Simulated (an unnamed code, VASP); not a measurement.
## Two plane-wave programs on ZnAu

```xyz
2
Lattice="3.1905 0.0000 0.0000 0.0000 3.1905 0.0000 0.0000 0.0000 3.1905" Properties=species:S:1:pos:R:3 pbc="T T T"
Zn    1.5953    1.5953    1.5953
Au    0.0000    0.0000    0.0000
```

The cell comes from a database or a generator and needn't be the stable form of this composition.

Alike in both runs: functional PBE; k mesh 6 × 6 × 6; occupations gaussian, width 0.1 eV; no spin polarisation.

The unnamed code relaxed the structure, and its values are those at the end. VASP's run is a single point on that final structure, the one shown.

```csv
,VASP,unnamed code
version,VASP 6.6.1,unnamed code
potentials or method,"VASP PAW PBE potentials, release 64 (Zn, Au)","scalar-relativistic, plane waves, PAW"
plane-wave cutoff (eV),520,420
valence electrons in the cell,23,31
```

```csv
,VASP,unnamed code,unnamed code less VASP
gap on the k mesh at the Fermi level (eV),none,none,-
pressure (GPa),-0.1,-0.1,-0.06
```

A gap of «none» marks a metal or a gap that the smearing closes. The two sets of potentials don't hold the same shells in valence.

The runs have no spin-orbit coupling, so splittings on Au are missing.
